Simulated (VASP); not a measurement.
# In2Ni3Se2 (R-3m) in VASP: equation of state, part 2 of 2

VASP 6.6.1.

## (5) Equation of state, PBE, collinear spin, ferromagnetic start, 17.49 Å³/atom (volume scaled by 1.02)

Input file INCAR:

```
PREC = Accurate
ENCUT = 520
EDIFF = 1E-7
ISMEAR = -1
SIGMA = 0.05
LREAL = False
LASPH = True
NELM = 150
ALGO = Normal
ISIF = 2
LWAVE = False
LCHARG = False
ISPIN = 2
MAGMOM = 0 0 0 0 1 1 1
LORBIT = 11
LMAXMIX = 4
GGA = PE
NBANDS = 47
```

Input file KPOINTS:

```
regular mesh
0
Gamma
  6 6 6
```

Input file POSCAR:

```
In2Ni3Se2
1.0
    2.7280306546      1.5750292328      4.7486980720
   -2.7280306546      1.5750292328      4.7486980720
    0.0000000000     -3.1500584656      4.7486980720
In Se Ni
2 2 3
Direct
    0.5000000000      0.5000000000      0.5000000000
    0.0000000000      0.0000000000      0.0000000000
    0.7172085200      0.7172085200      0.7172085200
    0.2827914800      0.2827914800      0.2827914800
    0.5000000000      0.0000000000      0.0000000000
    0.0000000000      0.5000000000      0.0000000000
    0.0000000000      0.0000000000      0.5000000000
```

Potentials or basis: VASP PAW PBE potentials, release 64 (In_d, Se, Ni).

The run is started by

```console
> cat potpaw_PBE.64/In_d/POTCAR potpaw_PBE.64/Se/POTCAR potpaw_PBE.64/Ni/POTCAR > POTCAR
> mpirun -np 1 vasp_std > vasp.out
```

OUTCAR:

```text
PREC = Accurate
   ENCUT = 520
   EDIFF = 1E-7
   ISMEAR = -1
   LREAL = False
   LASPH = True
   NELM = 150
   ISIF = 2
   ISPIN = 2
   LORBIT = 11
   GGA = PE

 Found     32 irreducible k-points:

 Following reciprocal coordinates:
            Coordinates               Weight
  0.000000  0.000000  0.000000      1.000000
  0.166667  0.000000  0.000000      6.000000
  0.333333 -0.000000  0.000000      6.000000
  0.500000  0.000000  0.000000      3.000000
  0.166667  0.166667  0.000000      6.000000
  0.333333  0.166667  0.000000     12.000000
   k-points           NKPTS =     32   k-points in BZ     NKDIM =     32   number of bands    NBANDS=     47
   number of dos      NEDOS =    301   number of ions     NIONS =      7
   total plane-waves  NPLWV =  74088
   dimension x,y,z NGX =    42 NGY =   42 NGZ =   42
   dimension x,y,z NGXF=    84 NGYF=   84 NGZF=   84
   ions per type =               2   2   3
[... 673 lines left out ...]
  Total        0.8149855      0.8149855      1.1173065      0.0000000      0.0000000      0.0000000
  in kB       10.6658820     10.6658820     14.6224196      0.0000000      0.0000000      0.0000000
  external PRESSURE =      11.9847279 kB  Pullay stress =       0.0000000 kB

 VOLUME and BASIS-vectors are now :
 -----------------------------------------------------------------------------
  energy-cutoff  :      520.00
  volume of cell :      122.42
      direct lattice vectors                 reciprocal lattice vectors
     2.728030655  1.575029233  4.748698072     0.183282398  0.105818142  0.070194678
    -2.728030655  1.575029233  4.748698072    -0.183282398  0.105818142  0.070194678
     0.000000000 -3.150058466  4.748698072     0.000000000 -0.211636284  0.070194678

 POSITION                                       TOTAL-FORCE (eV/Angst)
 -----------------------------------------------------------------------------------
      0.00000      0.00000      7.12305         0.000000     -0.000000      0.000000
      0.00000      0.00000      0.00000        -0.000000      0.000000      0.000000
      0.00000      0.00000     10.21742        -0.000000      0.000000     -0.186845
      0.00000      0.00000      4.02867        -0.000000     -0.000000      0.186845
      1.36402      0.78751      2.37435        -0.000000     -0.000000      0.000000
     -1.36402      0.78751      2.37435         0.000000      0.000000      0.000000
      0.00000     -1.57503      2.37435        -0.000000      0.000000      0.000000
 -----------------------------------------------------------------------------------
    total drift:                               -0.000000      0.000000     -0.000000

  FREE ENERGIE OF THE ION-ELECTRON SYSTEM (eV)
  ---------------------------------------------------
  free  energy   TOTEN  =       -30.7852060711 eV

  energy  without entropy=      -30.7481182341  energy(sigma->0) =      -30.76666215

 total charge

# of ion       s       p       d       tot
------------------------------------------
    1        0.933   0.571   9.879  11.383
    2        0.890   0.517   9.877  11.284
    3        1.465   2.329   0.083   3.877
    4        1.465   2.329   0.083   3.877
    5        0.416   0.467   8.451   9.335
    6        0.416   0.467   8.451   9.335
    7        0.416   0.467   8.451   9.335
--------------------------------------------------
tot          6.002   7.147  45.276  58.425

 magnetization (x)

# of ion       s       p       d       tot
------------------------------------------
    1       -0.000   0.000   0.000  -0.000
    2       -0.000  -0.000   0.000  -0.000
    3       -0.000  -0.000   0.000  -0.000
    4       -0.000  -0.000   0.000  -0.000
    5       -0.000   0.000  -0.000  -0.000
    6       -0.000   0.000  -0.000  -0.000
    7       -0.000   0.000  -0.000  -0.000
--------------------------------------------------
tot         -0.000  -0.000  -0.000  -0.000
```

stdout:

```text
POSCAR found type information on POSCAR InSeNi
 POSCAR found :  3 types and       7 ions
 scaLAPACK will be used
 LDA part: xc-table for (Slater+PW92), standard interpolation
 POSCAR, INCAR and KPOINTS ok, starting setup
 FFT: planning ... GRIDC
 FFT: planning ... GRID_SOFT
 FFT: planning ... GRID
 WAVECAR not read
 entering main loop
```

Run time: 13 min. Hardware: 1 thread of AMD EPYC 7R43 (Zen 3), shared host; peak memory 0.46 GiB.

What came out:

```
Free energy                                           : -30.7852 eV
Pressure                                              : 1.2 GPa
Largest force                                         : 0.187 eV/Å
Band gap on the k mesh                                : none (metal or under the smearing width)
Net moment                                            : 0.00 μB per cell
Valence electrons inside the program's atomic spheres : In 11.38, 11.28; Se 3.88; Ni 9.34
```

## (6) Equation of state, PBE, collinear spin, ferromagnetic start

Potentials or basis: VASP PAW PBE potentials, release 64 (In_d, Se, Ni).

No new run: the results of the series are fitted here.

What came out:

* Equilibrium volume: 17.71 Å³/atom (rough: see the caveat)
* Bulk modulus at fixed shape and positions: 93 GPa (rough)

Energy against volume, from the lowest point:
```csv
volume (Å³/atom),energy (meV/atom)
16.117,49.66
16.460,29.00
16.803,14.27
17.146,4.79
17.489,0.00
```

Caveat: the minimum lies near or beyond the end of the volumes run; the cell was scaled at fixed shape and fractional positions, which overstates the stiffness of a crystal with free parameters, most of all of layers and chains.
